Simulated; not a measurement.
## Field gradients against strain in CuCl

```xyz
4
Lattice="3.9100 0.0000 0.0000 -1.9550 3.3862 0.0000 0.0000 0.0000 6.4200" Properties=species:S:1:pos:R:3 pbc="T T T"
Cu    0.0000    2.2574    0.0000
Cu    1.9550    1.1287    3.2100
Cl    0.0000    2.2574    2.4717
Cl    1.9550    1.1287    5.6817
```

Atoms are numbered in the order listed.

The cell comes from COD entry 9008865, which wasn't checked; take it as a given geometry.

The calculation used DFT, PBEsol, all-electron PAW with datasets made for the crystal, scalar-relativistic.

Sampling and basis: a Γ-centred 12×12×7 k mesh, Fermi–Dirac smearing of 0.03 eV, cutoff 280 eV (chosen by the program for this cell), no spin polarisation.

The strain is applied along the Cartesian axes of the cell as listed (the other components stay zero). Fractional coordinates are held (clamped ions).

The columns are Cartesian components of the electric field gradient at the nuclei, in 10²¹ V/m².

Only quantities that a quadratic follows smoothly over the whole series are listed; rougher ones are left out.

```csv
εzz,Vzz at Cu1
-0.0300,0.29
-0.0100,0.71
0.0000,0.91
0.0100,1.09
0.0200,1.28
0.0300,1.45
```

Q: Fit the series and give the gradient–strain slopes.

A: Least-squares fits y = p0 + p1 x + p2 x² to the rows give Vzz at Cu1: p1 = 19.3, p2 = -40. The slopes p1 are in 10²¹ V/m² per unit strain, for clamped ions.

Q: One run, at εzz = -0.0200, is withheld. Predict its row.

A: The fits give 0.50; the run gave 0.50.

Run times: 7 timed runs behind this (inputs of 4 atoms) took 39 to 77 s of wall time each (median 60 s), on one thread of various Arm Neoverse and Intel Xeon processors. Launch command: `dft run input.yaml --threads 1 --pin off --max-ram 6144MiB --backend cpu --events-out ev --progress --plain --runs-dir out`. The hosts were shared, and the program was a development build.
